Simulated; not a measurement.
# ZrN (Fm-3m) in the unnamed code: a series of runs

One crystal, ZrN, is run at these levels: BPBE, revPBE+D3(BJ)-ATM+U, RPBE+D3(BJ)-ATM, PBEsol; tasks: band structure, electric field gradients, density of states.

All numbers are computed with the unnamed code; they aren't measurements. Logs are shortened: lines on timing, memory, paths and dates and some standing lists are left out, and cuts for length are marked.

### Step 1. The structure

Symmetry: Fm-3m, No. 225, cubic system. Conventional cell: a = 4.600 Å, b = 4.600 Å, c = 4.600 Å, α = 90.00°, β = 90.00°, γ = 90.00°. Zr (site symmetry m-3m) has 6 N at 2.30 Å as nearest neighbours. N (site symmetry m-3m) has 6 Zr at 2.30 Å as nearest neighbours.

### Step 2. Band structure, BPBE (cell strained at random at fixed volume)

input.yaml

```yaml
crystal:
  lattice:
    - [-0.020088, 2.272385, 2.284974]
    - [2.340168, -0.027067, 2.291953]
    - [2.312889, 2.252085, 0.000212]
  atoms:
    - { symbol: Zr, position: [0.5, 0.5, 0.5] }
    - { symbol: "N", position: [0.0, 0.0, 0.0] }
hamiltonian:
  xc: { exchange: b88, correlation: pbe }
  pseudopotentials: { kind: paw, source: jth }
kpoints:
  mp_grid: { grid: [8, 8, 8] }
  band_path:
    path:
      - [[0.0, 0.5, 0.0], [0.0, 0.0, 0.0], [0.5, 0.0, 0.0]]
      - [[0.5, 0.5, 0.0], [0.0, 0.0, 0.0], [-0.5, -0.5, -0.5]]
      - [[-0.5, 0.0, -0.5], [0.0, 0.0, 0.0], [0.0, -0.5, -0.5]]
      - [[0.0, 0.0, -0.5], [0.0, 0.0, 0.0]]
    npoints: 14
scf:
  occupations: { method: tetrahedron }
  n_extra_bands: 6
output:
  forces: true
  stress: true
  fatbands: true
```

Potentials or basis: JTH PAW.

Command:

```console
$ dft run input.yaml --threads 1 --pin off --max-ram 2560MiB --backend cpu --events-out ev --progress --plain --runs-dir out
```

What it wrote:

```text
Warning: output.forces, output.stress, relax.cell or npt_langevin: where a Kohn–Sham band that disperses or a degenerate level is filled in part under the method tetrahedron, the forces or the stress that this run publishes need not agree with its energy (scf.occupations.method in the input reference, under Limitations); prefer a smearing scheme for the forces or the stress
Warning: the checks of this Zr dataset prove no rule for summing its radial tables, as where they were carried onto another mesh than they were made on, and Gregory's rule is taken, under which a leading mesh point left out moves its sums only by what lay on the interval it spanned. That does not make them correct, and they differ from Quantum ESPRESSO's on this file; a re-export a fraction of a mesh step off can move them. hamiltonian.pseudopotentials.radial_quadrature: simpson_from_first_knot sums it by `pw.x`'s rule; on a PAW file no value gives `pw.x`'s numbers. What more to know: hamiltonian.pseudopotentials.radial_quadrature, in the input reference
Warning: the checks of this N dataset prove no rule for summing its radial tables, as where they were carried onto another mesh than they were made on, and Gregory's rule is taken, under which a leading mesh point left out moves its sums only by what lay on the interval it spanned. That does not make them correct, and they differ from Quantum ESPRESSO's on this file; a re-export a fraction of a mesh step off can move them. hamiltonian.pseudopotentials.radial_quadrature: simpson_from_first_knot sums it by `pw.x`'s rule; on a PAW file no value gives `pw.x`'s numbers. What more to know: hamiltonian.pseudopotentials.radial_quadrature, in the input reference
Warning: RAYON_NUM_THREADS=1 ignored (pool sized by the plan → 1); use --threads N
Zr: projections on atomic orbitals take those of the free atom [Ar 3d10] 4s2 4p6 4d2 5s2 5p0, of charge +0.00 (hamiltonian.pseudopotentials.projection_atoms); the dataset's partial waves leave at most 1.4e-5 of an orbital's norm unspanned inside its sphere
scf.n_extra_bands = 6 over 9 filled bands (N_el = 17.0): the run solves 15 bands
Engine: dft, aarch64-unknown-linux-gnu
Pseudopotentials: kind: paw
Pseudopotential: Zr, paw, valence charge 12, recommended cutoff 990 eV (normal), Zr.paw
Pseudopotential: N, paw, valence charge 5, recommended cutoff 1320 eV (normal), N.paw
Functional definition: unnamed
  exchange = b88_x
  correlation = pbe_c
Crystal: 2 atoms, lattice volume = 24.334 Å³
Basis set: ecut = 1320 eV, 2683 PW (Γ), exchange–correlation on 80×80×80 points (8 copies of the dense FFT grid, shifted against one another)
Bands: 15, of which v1, the nominal top of the filled ones, is band 9 counted from 1 (8 counted from 0)
Symmetry: 2 space group operations
Space group: P-1 (ITA 2), of the structure as read, at distance tolerance 2.9e-5 Å
k-points: 260 of 512
Non-local potential: Zr, projectors of the file, l = 0: 2, l = 1: 2, l = 2: 2
Non-local potential: N, projectors of the file, l = 0: 2, l = 1: 2
PAW form: soft (Blöchl's): semilocal exchange-correlation on the pseudo side does not see the compensation charge
PAW frozen core: Zr, regenerated for the run's functional, and the local potential with it (the file was generated under x = pbe(κ = 0.804, μ = 0.2195149727645171), c = pbe(β = 0.06672455060314922))
PAW frozen core: N, regenerated for the run's functional, and the local potential with it (the file was generated under x = pbe(κ = 0.804, μ = 0.2195149727645171), c = pbe(β = 0.06672455060314922))
PAW one-centre angular grid: Zr, 590 points (default); XC on 64 Gauss nodes
PAW one-centre angular grid: N, 110 points (default); XC on 64 Gauss nodes
Initial density: superposition of atomic densities (chi_scale 0.1, normalization cell, long waves kept (reshape's long-wave potential 0.00 eV rms))
Initial wavefunctions: pseudopotential atomic-orbital guess
Functional: x = b88, c = pbe(β = 0.06672455060314922)
SCF iter   1: F=—  HF=-4583.068868 eV  |F-HF|=—  |Δ(HF+E_count)|=         —  Δρ=8.55e-2  dr2=2.56e0  ethr=3.10e-3  ⟨swp⟩=8.5  Hψ=30112  notcnv=0
preconditioner: auto → none  [metal: no gap  n_scr=8 (ndim 8)  ℏωp=29.2 eV  f_vac=0.000  sad-step TF]
SCF iter   2: F=—  HF=-4582.535367 eV  |F-HF|=—  |Δ(HF+E_count)|=   5.34e-1  Δρ=3.47e-2  dr2=2.27e-1  ethr=3.10e-3  ⟨swp⟩=2.7  Hψ=8197  notcnv=0  defer=359
SCF iter   3: F=—  HF=-4582.484587 eV  |F-HF|=—  |Δ(HF+E_count)|=   5.08e-2  Δρ=1.28e-2  dr2=2.00e-2  ethr=1.33e-3  ⟨swp⟩=2.7  Hψ=6261  notcnv=0  defer=350
SCF iter   4: F=—  HF=-4582.483375 eV  |F-HF|=—  |Δ(HF+E_count)|=   1.21e-3  Δρ=1.61e-3  dr2=2.55e-4  ethr=1.18e-4  ⟨swp⟩=2.2  Hψ=4947  notcnv=0  defer=350
SCF iter   5: F=—  HF=-4582.483493 eV  |F-HF|=—  |Δ(HF+E_count)|=   1.18e-4  Δρ=2.79e-4  dr2=7.22e-6  ethr=1.50e-6  ⟨swp⟩=2.4  Hψ=7223  notcnv=0  defer=350
SCF iter   6: F=—  HF=-4582.483364 eV  |F-HF|=—  |Δ(HF+E_count)|=   1.29e-4  Δρ=2.26e-5  dr2=8.48e-8  ethr=5.88e-10  ⟨swp⟩=8.5  Hψ=24747  notcnv=0
SCF iter   7: F=-4582.483364 eV  HF=-4582.483364 eV  |F-HF|=3.47e-9  |Δ(HF+E_count)|=   1.64e-7  Δρ=4.00e-6  dr2=4.37e-9  ethr=4.99e-10  ⟨swp⟩=3.0  Hψ=17083  notcnv=0
SCF 1 converged in 7 iterations: F = -4582.483364 eV  dr2 = 4.37e-9
NSCF: frozen V_eff on 102 k-points
SCF converged after 7 iterations
Stability not checked: this state was not tested for a lower state beside it, because cold or Methfessel-Paxton smearing, or corrected tetrahedra, fill the levels in a way that the test cannot read (fill_not_monotonic; see scf.lower_state_search)
Free energy (F): -4582.483364 eV
Harris-Foulkes:  -4582.483364 eV  (|F-HF|=3.47e-9)
Internal energy: -4582.482858 eV  (E = F + TS)
E sigma→0 (E₀):  -4582.483364 eV
Entropy (-TS):   -0.000507 eV (-0.253 meV/atom)
Fermi energy:    17.393372 eV
--- Per-component energies (eV) ---
  E_band       = -32.519931
  E_kinetic    = 493.208472
  E_local      = -917.777278  (includes V_loc(G=0)·N_el)
  E_nonlocal   = 387.619606
  E_hartree    = 200.229147
  E_xc         = -260.509701
  E_vxc        = -298.936365  (∫ρ·V_xc dr)
  E_paw        = -3067.993813  (= ΣΔE_a)
  E_vpaw       = -97.092234  (= ΣTr[D̂ρ^β])
  E_aug_tail   = 0.000010  (compensation charges beyond the density's cutoff)
  E_ewald      = -1417.240051
  E_core_change = -0.019251  (= ΣΔE_core)
  E_smearing   = -0.000507  (= −TS)
  E_closure    = 0.000000  (closes the sum)
  Σ components = -4582.483364   (vs F -4582.483364, Δ=0.00e0)
--- Forces (eV/Å), atoms counted from 1 ---
  atom   1  Zr     0.00000000     0.00000000     0.00000000
  atom   2  N      0.00000000     0.00000000     0.00000000
  max |Σ_I F_I| component: 0.00e0 eV/Å
--- Stress (GPa, compression-positive) ---
       -6.872798       2.032288      -0.260946
        2.032288       3.073992       0.292485
       -0.260946       0.292485       0.571853
  P = ⅓ Tr σ = -1.0757 GPa (-10.757 kbar)
--- Band table (eV; the first three rows and the last of 260) ---
  k-point 0: bands = ["-32.3409", "-9.9895", "-9.9634", "-9.9565", "1.0676", "14.5735", "14.6841", "14.7323", "16.6980", "16.9514", "17.0795", "18.6163", "19.0037", "20.2372", "26.5412"]
  k-point 1: bands = ["-32.3207", "-10.1469", "-10.0020", "-9.9719", "1.3699", "13.5709", "13.8119", "13.9483", "17.1621", "17.2974", "17.4377", "19.6583", "20.0659", "21.1075", "27.5665"]
  k-point 2: bands = ["-32.2715", "-10.5605", "-10.0418", "-10.0015", "2.1062", "11.7448", "12.6346", "12.7806", "17.9335", "18.2584", "18.4474", "21.6734", "22.1502", "22.6856", "29.4370"]
  k-point 259: bands = ["-32.2008", "-11.0949", "-10.0983", "-10.0413", "3.2359", "9.7062", "11.5382", "11.6778", "20.1296", "20.4209", "20.5655", "22.0226", "24.6816", "25.1957", "29.2800"]
```

Run time: 25 s. Hardware: 1 thread of Arm Neoverse V2, shared host; peak memory 0.65 GiB.

Results:

* Free energy: -4582.4834 eV
* Pressure: -1.1 GPa
* Band gap on the k mesh: none (metal or under the smearing width)

Stress tensor (GPa, compression positive):
```
-6.87  2.03 -0.26
 2.03  3.07  0.29
-0.26  0.29  0.57
```

Levels at the corners of the path, in eV from the Fermi level:
| point | band 5 | band 6 | band 7 | band 8 | band 9 | band 10 | band 11 | band 12 | band 13 | band 14 |
| --- | --- | --- | --- | --- | --- | --- | --- | --- | --- | --- |
| X | -14.18 | -7.68 | -5.72 | -5.61 | 2.65 | 2.89 | 3.07 | 4.68 | 7.16 | 7.72 |
| Γ | -16.33 | -2.82 | -2.71 | -2.66 | -0.70 | -0.44 | -0.31 | 1.22 | 1.61 | 2.84 |
| Y | -14.18 | -7.68 | -5.77 | -5.62 | 2.61 | 2.95 | 3.13 | 4.67 | 7.19 | 7.75 |
| L | -15.79 | -4.60 | -3.52 | -3.35 | -3.16 | 3.18 | 4.21 | 4.52 | 4.82 | 8.89 |
| Γ | -16.33 | -2.82 | -2.71 | -2.66 | -0.70 | -0.44 | -0.31 | 1.22 | 1.61 | 2.84 |
| Z | -14.16 | -7.69 | -5.86 | -5.72 | 2.74 | 3.03 | 3.17 | 4.63 | 7.29 | 7.80 |
| N | -15.79 | -4.54 | -3.53 | -3.34 | -3.23 | 3.18 | 4.24 | 4.49 | 4.83 | 8.88 |
| Γ | -16.33 | -2.82 | -2.71 | -2.66 | -0.70 | -0.44 | -0.31 | 1.22 | 1.61 | 2.84 |
| M | -15.78 | -4.81 | -3.47 | -3.20 | -3.16 | 3.21 | 4.32 | 4.38 | 4.67 | 8.95 |
| R | -14.16 | -7.69 | -5.86 | -5.71 | 2.83 | 2.94 | 3.17 | 4.63 | 7.30 | 7.79 |
| Γ | -16.33 | -2.82 | -2.71 | -2.66 | -0.70 | -0.44 | -0.31 | 1.22 | 1.61 | 2.84 |

Caveat: with tetrahedron occupations forces and stress needn't match the slope of the energy.

### Step 3. Electric field gradients, revPBE+D3(BJ)-ATM+U

input.yaml

```yaml
crystal:
  lattice: { a: 4.6, b: 4.6, c: 4.6, alpha: 90.0, beta: 90.0, gamma: 90.0 }
  space_group: 225
  reduce_to_primitive: true
  atoms:
    - { symbol: Zr, wyckoff: "4b", position: [0.5, 0.0, 0.0] }
    - { symbol: "N", wyckoff: "4a", position: [0.0, 0.0, 0.0] }
hamiltonian:
  xc: revpbe
  pseudopotentials: { kind: paw, core: large }
  dispersion: d3bjatm
  hubbard: { sites: [{ species: Zr, l: d, u_eff: 5.0 }] }
kpoints:
  mp_grid: { grid: [10, 10, 10] }
scf:
  occupations: { method: methfessel_paxton, width: 0.1 }
output:
  forces: true
  stress: true
  eigenvalues: true
  efg: {}
  write_density: true
  write_potential: true
  elf: true
  volumetric_format: npy
```

Potentials or basis: unnamed-code PAW.

Command:

```console
$ dft run input.yaml --threads 1 --pin off --max-ram 2560MiB --backend cpu --events-out ev --progress --plain --runs-dir out
```

What it wrote:

```text
Warning: of Zr the run reads no dataset of the core that `hamiltonian.pseudopotentials.core` asks for: this build lists none beside the file that it uses, or the input names that file
Warning: RAYON_NUM_THREADS=1 ignored (pool sized by the plan → 1); use --threads N
crystal.space_group: 225 is read as Fm-3m: the typed cell holds Zr4N4 (Zr 4b, N 4a). Least distances (Å): Zr–Zr 3.253, Zr–N 2.300, N–N 3.253
crystal.space_group generates its sites in this order, which a site index counts, at these fractional coordinates of the primitive cell where crystal.reduce_to_primitive is true, and else of the cell that is read (crystal.supercell repeats the list replica by replica, and crystal.defects acts on that): 0: Zr [0.500000, 0.500000, 0.500000]; 1: N [0.000000, 0.000000, 0.000000];
Zr: projections on atomic orbitals take those of the free atom [Ar 3d10] 4s2 4p6 4d2 5s2, of charge +0.00 (hamiltonian.pseudopotentials.projection_atoms); the dataset's partial waves leave at most 4.4e-6 of an orbital's norm unspanned inside its sphere
N: projections on atomic orbitals take those of the free atom [He] 2s2 2p3, of charge +0.00 (hamiltonian.pseudopotentials.projection_atoms); the dataset's partial waves leave at most 9.3e-9 of an orbital's norm unspanned inside its sphere
Zr: output.efg is read without spin–orbit coupling, which moves field gradients at and beside such atoms by some per cent and up to a factor of two; PAW files take it under magnetization.noncollinear and magnetization.spin_orbit
[... 2 set-up lines as earlier in the session ...]
Pseudopotential: Zr, paw, valence charge 12, recommended cutoff 420 eV (normal), Zr.paw
Pseudopotential: N, paw, valence charge 5, recommended cutoff 420 eV (normal), N.paw
Functional definition: revPBE
  parameter kappa = 1.245
  parameter beta = 0.06672455060314922
  exchange = pbe_x(kappa = kappa, mu = beta*pi^2/3)
  correlation = pbe_c(beta = beta)
Crystal: 2 atoms, lattice volume = 24.334 Å³
Basis set: ecut = 420 eV, 531 PW (Γ), exchange–correlation on 48×48×48 points (8 copies of the dense FFT grid, shifted against one another)
Bands: 13, of which v1, the nominal top of the filled ones, is band 9 counted from 1 (8 counted from 0)
Symmetry: 48 space group operations
[... 42 lines left out ...]
  E_aug_tail   = 0.000116  (compensation charges beyond the density's cutoff)
  E_ewald      = -1417.441055
  E_disp       = -1.491316  (pairwise vdW)
  E_core_change = -0.069731  (= ΣΔE_core)
  E_smearing   = -0.001376  (= −TS)
  E_closure    = 0.000000  (closes the sum)
  Σ components = -4573.636269   (vs F -4573.636269, Δ=0.00e0)
--- Forces (eV/Å), atoms counted from 1 ---
  atom   1  Zr     0.00000000    -0.00000000     0.00000000
  atom   2  N     -0.00000000    -0.00000000    -0.00000000
  max |Σ_I F_I| component: 1.36e-29 eV/Å
--- Stress (GPa, compression-positive) ---
       -1.730816      -0.000000      -0.000000
       -0.000000      -1.730816       0.000000
       -0.000000       0.000000      -1.730816
  P = ⅓ Tr σ = -1.7308 GPa (-17.308 kbar)
--- PAW observables at the nuclei: V_zz in 10²¹ V/m², potentials from the cell's mean, atoms counted from 1 ---
  atom   1  Zr V_zz =    +0.000000   η = 0.0000   by run symmetry: forbidden
            electrostatic potential = -5930.665250 V   contact ρ = none
  atom   2  N  V_zz =    -0.000000   η = 0.0000   by run symmetry: forbidden
            electrostatic potential = -524.479472 V   contact ρ = none
--- Band table (eV; the first three rows and the last of 47) ---
  k-point 0: bands = ["-32.3904", "-9.9943", "-9.9943", "-9.9943", "1.6170", "15.3354", "15.3354", "15.3354", "18.1379", "18.1379", "18.1379", "20.2092", "20.2092"]
  k-point 1: bands = ["-32.3776", "-10.1062", "-10.0027", "-10.0027", "1.8129", "14.5875", "14.8982", "14.8982", "18.3175", "18.4100", "18.4100", "20.8244", "20.8244"]
  k-point 2: bands = ["-32.3406", "-10.3885", "-10.0249", "-10.0249", "2.3316", "13.1789", "14.0615", "14.0615", "18.6513", "19.1004", "19.1004", "22.2471", "22.2471"]
  k-point 46: bands = ["-32.2117", "-10.6669", "-10.5049", "-10.3570", "3.0469", "12.9102", "13.2687", "13.4498", "18.3389", "20.4136", "22.8083", "22.9057", "24.0328"]
Occupation matrices written to <dir>
```

rho_z.tsv:

```text
# z_ang	rho[e/angstrom^3]
# format = dft-planar-average/11
# lattice	0.000000000	2.300000000	2.300000000
# lattice	2.300000000	0.000000000	2.300000000
# lattice	2.300000000	2.300000000	0.000000000
# sites	2
# site	40	2.300000000	2.300000000	2.300000000
# site	7	0.000000000	0.000000000	0.000000000
0.000000	6.709378e-1
0.135529	6.599225e-1
0.271058	6.274827e-1
0.406586	5.808598e-1
0.542115	5.401608e-1
0.677644	5.311260e-1
[... 16 lines left out ...]
2.981634	6.274827e-1
3.117162	6.599225e-1
```

Run time: 3 s. Hardware: 1 thread of Arm Neoverse V2, shared host; peak memory 0.34 GiB.

Results:

```
Free energy            : -4573.6363 eV
Pressure               : -1.7 GPa
Band gap on the k mesh : none (metal or under the smearing width)
```

Levels at points of the mesh, in eV from the Fermi level:
| k point | band 7 | band 8 | band 9 | band 10 | band 11 | band 12 |
| --- | --- | --- | --- | --- | --- | --- |
| (0.00, 0.00, 0.00) | -3.11 | -3.11 | -0.30 | -0.30 | -0.30 | 1.77 |
| (0.00, 0.00, -0.50) | -5.80 | -5.80 | 2.82 | 3.04 | 3.04 | 3.83 |
| (0.00, -0.50, -0.50) | -3.67 | -3.67 | -3.31 | 3.50 | 4.45 | 4.45 |

Eigenvalues of the final occupation matrices:
```tsv
site	spin	trace	eigenvalues
site 1	1	1.35	0.25 0.25 0.28 0.28 0.28
```

Caveat: the pressure holds a Pulay correction of +0.3 GPa for the finite cutoff; U without spin polarisation on a metal has little footing; pairwise dispersion overbinds metals, which lowers pressure and volume; the PAW data sets come from PBE, with cores solved anew for the run's functional, which leaves a small shift of forces and pressure.

### Step 4. Band structure, RPBE+D3(BJ)-ATM, collinear spin, ferromagnetic start

input.yaml

```yaml
crystal:
  lattice:
    - [0.0, 2.3, 2.3]
    - [2.3, 0.0, 2.3]
    - [2.3, 2.3, 0.0]
  atoms:
    - { symbol: Zr, position: [0.5, 0.5, 0.5], spin: 0.5 }
    - { symbol: "N", position: [0.0, 0.0, 0.0] }
hamiltonian:
  xc: rpbe
  pseudopotentials: { kind: nc, accuracy: standard, xc_functional: lda }
  dispersion: d3bjatm
magnetization:
  spin_polarized: true
kpoints:
  mp_grid: { grid: [7, 7, 7] }
  band_path:
    path:
      - [[0.0, 0.0, 0.0], [0.5, 0.0, 0.5], [0.5, 0.25, 0.75], [0.375, 0.375, 0.75], [0.0, 0.0, 0.0], [0.5, 0.5, 0.5], [0.625, 0.25, 0.625], [0.5, 0.25, 0.75], [0.5, 0.5, 0.5], [0.375, 0.375, 0.75]]
      - [[0.625, 0.25, 0.625], [0.5, 0.0, 0.5]]
    npoints: 14
scf:
  occupations: { method: gaussian, width: 0.02 }
  n_extra_bands: 6
output:
  forces: true
  stress: true
  eigenvalues: true
  fatbands: true
```

Potentials or basis: PseudoDojo standard (LDA files).

Command:

```console
$ dft run input.yaml --threads 1 --pin off --max-ram 2560MiB --backend cpu --events-out ev --progress --plain --runs-dir out
```

Wall time 13 s (1 thread of Arm Neoverse V2, shared host); peak memory 0.43 GiB.

These settings aren't checked as converged (typed here: kpoints.mp_grid.grid = 7 × 7 × 7): the numbers below hold their error.

What came out:

```
Free energy            : -1674.0036 eV
Pressure               : -35.1 GPa
Band gap on the k mesh : none (metal or under the smearing width)
Net moment             : 0.03 μB per cell
Absolute moment        : 0.03 μB per cell
```

Caveat: the potentials were made for another functional, which shifts forces and pressure; the pressure on the cell as given is tens of GPa; pairwise dispersion overbinds metals, which lowers pressure and volume; the starting moments weren't kept.

[end of part 1 of 2]
